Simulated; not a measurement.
Input file:

```yaml
crystal:
  lattice:
    - [3.93597051, 0.0, 0.0]
    - [0.0, 3.93597051, 0.0]
    - [0.0, 0.0, 3.93597051]
  atoms:
    - { symbol: Rb, position: [0.0, 0.0, 0.0] }
    - { symbol: Cl, position: [0.5, 0.5, 0.5] }
basis:
  ecutwfc: 500
kpoints:
  mp_grid: { grid: [4, 4, 4] }
hamiltonian:
  xc: r2scan
scf:
  occupations: { method: gaussian, width: 0.1 }
output:
  forces: true
  stress: true
  eigenvalues: true
```

Run as
```bash
dft run input.yaml --threads 1 --pin off --max-ram 2560MiB --backend cpu --events-out ev --progress --plain --runs-dir out
```

Theory: DFT r2SCAN, scalar-relativistic, plane waves, PAW.

Part of what the program printed, abridged (final results; tables in files aren't shown):

```
SCF 1 converged in 6 iterations: F = -4365.921814 eV  dr2 = 2.80e-9
SCF converged after 6 iterations
Free energy (F): -4365.921814 eV
Harris-Foulkes:  -4365.921814 eV  (|F-HF|=9.17e-10)
Internal energy: -4365.921814 eV  (E = F + TS)
E sigma→0 (E₀):  -4365.921814 eV
Fermi energy:    5.097329 eV
--- Per-component energies (eV) ---
  E_band       = -97.540988
  E_kinetic    = 354.897555
  E_local      = -711.899943  (includes V_loc(G=0)·N_el)
  E_nonlocal   = 200.306728
  E_hartree    = 181.923322
  E_xc         = -229.992385
  E_vxc        = -287.260184  (∫ρ·V_xc dr)
  E_paw        = -3301.328874  (= ΣΔE_a)
  E_vpaw       = -32.815887  (= ΣTr[D̂ρ^β])
  E_aug_tail   = 0.000038  (compensation charges beyond the density's cutoff)
  E_vtau       = 15.385157  (kinetic-family band-sum trace: ∫τ·v_τ [+ j·A + Jᵃ·Aᵃ] dr)
  E_ewald      = -859.544921
  E_core_change = -0.283334  (= ΣΔE_core)
  E_smearing   =  0.000000  (= −TS)
--- Forces (eV/Å), atoms counted from 1 ---
  atom   1  Rb     0.00000000     0.00000000     0.00000000
  atom   2  Cl     0.00000000     0.00000000     0.00000000
--- Stress (GPa, compression-positive) ---
       -0.043197       0.000000       0.000000
        0.000000      -0.043197       0.000000
        0.000000       0.000000      -0.043197
  P = ⅓ Tr σ = -0.0432 GPa (-0.432 kbar)
--- Band table (eV; the first three rows and the last of 10) ---
  k-point 0: bands = ["-23.1172", "-10.7148", "-6.4712", "-6.4712", "-6.4712", "2.1309", "2.1309", "2.1309", "7.9697", "9.0133", "9.0133", "13.9839"]
  k-point 1: bands = ["-23.0991", "-10.7227", "-6.5852", "-6.4367", "-6.4367", "1.3456", "2.0796", "2.0796", "9.2780", "9.5150", "10.2670", "13.7153"]
  k-point 2: bands = ["-23.0808", "-10.7351", "-6.6809", "-6.4016", "-6.4016", "0.7190", "2.0256", "2.0256", "10.3997", "11.1227", "11.3143", "12.6304"]
  k-point 9: bands = ["-23.0166", "-10.3990", "-6.7914", "-6.7914", "-6.7914", "1.0003", "1.0003", "1.0003", "12.5824", "12.5824", "12.5824", "12.7827"]
```

The calculation finished and met its thresholds.

Time: 2 s on 1 thread of Arm Neoverse V2 (shared host), peak memory 0.38 GiB.

The k mesh is coarse.